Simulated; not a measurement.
Crystal: MnSe.

```
CELL_PARAMETERS angstrom
0.00000 2.91000 2.91000
2.91000 0.00000 2.91000
2.91000 2.91000 0.00000
ATOMIC_POSITIONS crystal
Se 0.75000 0.75000 0.75000
Mn 0.00000 0.00000 0.00000
```

Base run:

| Item | Value |
| --- | --- |
| Program | unnamed code |
| Functional | r2SCAN |
| Potentials or basis | built-in PAW |
| Cutoff | 500 eV (not typed: the program's choice for these potentials) |
| k mesh | 8 × 8 × 8 |
| Occupations | fermi-dirac, width 0.05 eV |
| Spin | collinear spin, ferromagnetic start |
| Starting moments | [0.0, 4.0] μB |

Its results: band gap on the k mesh 0.52 eV, indirect (least direct gap 0.90 eV); pressure 3.3 GPa; net moment 5.00 μB per cell; site moments Se +0.08; Mn +4.37 μB.

**Question.** The run is repeated on the same cell with these changes: functional from r2SCAN to LDA; cutoff from 500 eV (not typed: the program's choice for these potentials) to 420 eV (not typed: the program's choice for these potentials). What comes out?

**Answer.** Band gap on the k mesh none (metal or under the smearing width); pressure -3.2 GPa; net moment 4.79 μB per cell; site moments Se +0.09; Mn +4.11 μB.

r2SCAN gives the wider gap, since meta-GGAs in the generalised Kohn-Sham scheme recover part of the derivative discontinuity.

Caveats: a cell with one magnetic atom can't hold antiferromagnetic order, which such compounds often take; the PAW data sets come from PBE, with cores solved anew for the run's functional, which leaves a small shift of forces and pressure; the magnetic or orbital state may not be the lowest (some runs); semilocal functionals often make such compounds metallic where correlation or magnetic order opens a gap, which also shifts bond lengths (some runs).

Wall time of the runs with 2 atoms in the input: LDA band structure, 14 s; r2SCAN band structure, 25 s. They ran on 2 threads of Arm Neoverse V2. Launch command: `dft run input.yaml --threads 2 --pin off --max-ram 5632MiB --backend cpu --events-out ev --progress --plain --runs-dir out`. Each time covers all that its run computed. The hosts were shared with other jobs. The program was a development build.
